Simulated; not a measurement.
# ZrO₂ (Fm-3m), ideal shear of a crystal plane

All numbers below come from DFT r2SCAN, scalar-relativistic, plane waves, PAW. Settings: plane waves to 500 eV, k-mesh 7×7×3 (Γ-centred), Gaussian smearing 0.05 eV. No spin polarisation. Energies are free energies at this smearing, counted from the undisturbed cell; pressure is positive in compression.

The undisturbed cell (relaxed at this level; this fluorite-type form isn't the usual structure):

```yaml
crystal:
  lattice:
    - [2.54472, -2.54472, 0.00000]
    - [2.54472, 0.00000, -2.54472]
    - [5.08944, 5.08944, 5.08944]
  atoms:
    - { symbol: Zr, position: [0.00000, 0.00000, 0.83335] }
    - { symbol: Zr, position: [0.33333, 0.33333, 0.50002] }
    - { symbol: Zr, position: [0.66667, 0.66667, 0.16668] }
    - { symbol: O, position: [0.66667, 0.66667, 0.41668] }
    - { symbol: O, position: [0.00000, 0.00000, 0.08335] }
    - { symbol: O, position: [0.33333, 0.33333, 0.75002] }
    - { symbol: O, position: [0.66667, 0.66667, 0.91668] }
    - { symbol: O, position: [0.00000, 0.00000, 0.58335] }
    - { symbol: O, position: [0.33333, 0.33333, 0.25002] }
```

The cut lies on the cell's a–b face, a (1 1 1) plane (indices in the standard cell, whose axes needn't be the Cartesian ones shown) of area 11.22 Å², between layers 1.47 Å apart. Vector c is tilted by f times 1·a + 0·b (length 3.599 Å) with the atoms' Cartesian places fixed: one unrelaxed fault a cell. The traction is dγ/du, the slope of γ against the slip u in Å. Some rows repeat others by symmetry and weren't run.

| f | γ (mJ/m²) | traction (GPa) |
| --- | --- | --- |
| 0.0000 | 0 | 0.0 |
| 0.1000 | 486 | 27.0 |
| 0.2000 | 1912 | 51.1 |
| 0.3000 | 3995 | 61.1 |
| 0.4000 | 5988 | 44.7 |
| 0.5000 | 6860 | 0.0 |
| 0.6000 | 5988 | -44.7 |
| 0.7000 | 3995 | -61.1 |
| 0.8000 | 1912 | -51.1 |
| 0.9000 | 486 | -27.0 |

Task: Read off the first barrier and the stress needed to climb it, and compare with Frenkel's sinusoid.

Result: The first sampled maximum lies at f = 0.500, a slip of 1.80 Å, with γ ≈ 6860 mJ/m², which stands in for the unstable fault energy γ_us, and the steepest sampled slope before it is 61.1 GPa. A sinusoid γ = γ_us sin²(πu/λ) with its maximum there has λ = 3.60 Å and a largest slope πγ_us/λ = 59.9 GPa (1 mJ/m² per Å = 0.01 GPa). The stand-in is too high: the stress and forces give a traction of 69.1 GPa across the line at this point, so it is no saddle, and slip that bends off the line crosses lower.

Task: Is there a metastable fault on this line?

Result: Apart from points where γ returns to about zero, no local minimum shows among the samples, so at this sampling the line offers no fault for a dislocation to split on; a fault can still lie off the line.

The cut is rigid; relaxing the faces lowers these energies and usually the stresses.

Cost: 6 runs of about 3.5 core-minutes in all, on Oxide Virtual Turin-like Processor (Zen 5) (shared hosts).